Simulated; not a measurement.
Tl2O from LDA upwards

The starting cell is an entry of the Crystallography Open Database (1971):

```xyz
6
Lattice="1.7580 1.0150 12.6133 -1.7580 1.0150 12.6133 0.0000 -2.0300 12.6133" Properties=species:S:1:pos:R:3 pbc="T T T"
Tl    0.0000    0.0000   10.9736
Tl    0.0000    0.0000   26.8664
Tl    0.0000    0.0000    4.6543
Tl    0.0000    0.0000   33.1857
O     0.0000    0.0000   15.7793
O     0.0000    0.0000   22.0607
```

Atoms and cell were relaxed at zero pressure with plane-wave PAW DFT (one set of PAW datasets, made under PBE, for all functionals; 420 eV; 6×6×6 Γ-centred mesh, fermi-dirac occupations of width 0.020 eV; no spin polarisation, no spin-orbit coupling, no dispersion correction), keeping the symmetry (R-3m, No. 166).

Task: Which functional gives the smallest cell, and how wide is the spread?

Result: The relaxed conventional cells:

```
functional  a (Å)   c (Å)  volume (Å³/atom)  formation energy (eV/atom)
       LDA  3.444  37.029             21.14                      -0.665
    PBEsol  3.510  37.673             22.33                      -0.560
       PBE  3.629  39.639             25.11                      -0.564
 the entry  3.516  37.840             22.51                           –
```

LDA gives the smallest volume and PBE the largest, 18.8 % more, the usual order, since LDA overbinds and PBE's gradient terms loosen the lattice. Against the entry's volume: LDA -6.1 %, PBEsol -0.8 %, PBE +11.6 %; PBEsol comes nearest. The formation energies span 0.10 eV an atom, lowest under LDA.

Caveats: each relaxation keeps the start's symmetry, so a distorted cell may lie lower; computed cells are at 0 K with fixed nuclei, while the entry holds thermal expansion, often some tenths of a per cent in volume and more in soft crystals; no spin-orbit coupling, which moves formation energies of heavy elements; without dispersion the spacing of weakly bound layers is ill defined; formation energies are at zero smearing against the elements' usual phases under the same functional, gases as free molecules, uncorrected.

Run times: 4 timed runs behind this (inputs of 6 atoms) took 42 to 62 s of wall time each, on 2 threads of Intel Xeon Platinum 8259CL (Skylake/Cascade Lake). Launch command: `dft run input.yaml --threads 2 --pin off --max-ram 5632MiB --backend cpu --events-out ev --progress --plain --runs-dir out`. The hosts were shared with other jobs. The program was a development build.
